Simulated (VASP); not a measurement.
LaSi2Ru3: relaxation of cell and atoms with r2SCAN

Crystal: LaSi2Ru3.

```xyz
6
Lattice="5.7993 0.0000 0.0000 -2.8996 5.0223 0.0000 0.0000 0.0000 3.4923" Properties=species:S:1:pos:R:3 pbc="T T T"
La    0.0000    0.0000    0.0000
Si    0.0000    3.3482    0.0000
Si    2.8996    1.6741    0.0000
Ru   -1.4498    2.5112    1.7461
Ru    1.4498    2.5112    1.7461
Ru    2.8996    0.0000    1.7461
```

The cell comes from a database or a generator and needn't be the stable form of this composition.

```
Program                : VASP 6.6.1
Task                   : relaxation of cell and atoms
Functional             : r2SCAN
Potentials or basis    : VASP PAW PBE potentials, release 64 (La, Si, Ru_pv)
Cutoff                 : 600 eV
k mesh                 : 7 × 7 × 7
Occupations            : gaussian, width 0.1 eV
Spin                   : no spin polarisation
Further INCAR settings : ALGO = Normal; EDIFF = 1e-07; IBRION = 2; EDIFFG = -0.004; NSW = 80; ISIF = 3
```

The relaxed volume is 16.69 Å³/atom and the relaxed cell is a = 5.936 Å, b = 5.936 Å, c = 3.282 Å, α = 90.00°, β = 90.00°, γ = 120.00°. The space group after relaxing (to 0.05 Å) is P6/mmm (No. 191). The energy gained by relaxing is 14.5 meV/atom and the ionic steps are 15. The pressure after relaxing is 0.0 GPa and the band gap on the k mesh is none (metal or under the smearing width).

The path:
```
step  energy change (eV)  largest force (eV/Å)  pressure (GPa)  volume (Å³)
   1              0.0000                0.0000           -3.00       101.71
   2              0.0310                0.0000            5.79        97.12
   3             -0.0176                0.0000            0.11        99.96
   4             -0.0205                0.0000            0.09        99.98
   5             -0.0319                0.0000            0.00       100.03
   6             -0.0681                0.0000           -0.10       100.09
   7             -0.0103                0.0000            0.96        99.96
   8             -0.0835                0.0000           -0.01       100.09
   9             -0.0825                0.0000            0.26       100.06
  10             -0.0868                0.0000            0.09       100.08
  11             -0.0868                0.0000            0.11       100.08
  12             -0.0852                0.0000           -0.93       100.64
  13             -0.0868                0.0000           -0.02       100.15
  14             -0.0868                0.0000            0.05       100.10
  15             -0.0868                0.0000            0.00       100.13
```

Final structure:
```
La Si Ru
1.0
     5.93584    0.00000    0.00000
    -2.96792    5.14059    0.00000
     0.00000    0.00000    3.28150
La Si Ru
1 2 3
Direct
  0.00000 0.00000 0.00000
  0.33333 0.66667 0.00000
  0.66667 0.33333 0.00000
  0.00000 0.50000 0.50000
  0.50000 0.50000 0.50000
  0.50000 0.00000 0.50000
```

Levels at points of the mesh, in eV from the Fermi level:
```tsv
k point	band 28	band 29	band 30	band 31	band 32	band 33	band 34	band 35
(0.00, 0.00, 0.00)	-0.77	-0.76	-0.76	-0.11	0.92	1.29	1.96	2.42
```

Run time: 57 min on 1 thread of Intel(R) Xeon(R) 6975P-C (Granite Rapids), on a shared host, peak memory 0.38 GiB.

Caveat: the PAW data sets were made with another functional, which shifts forces and pressure a little. Spin-orbit coupling is left out, which matters for the levels of La.
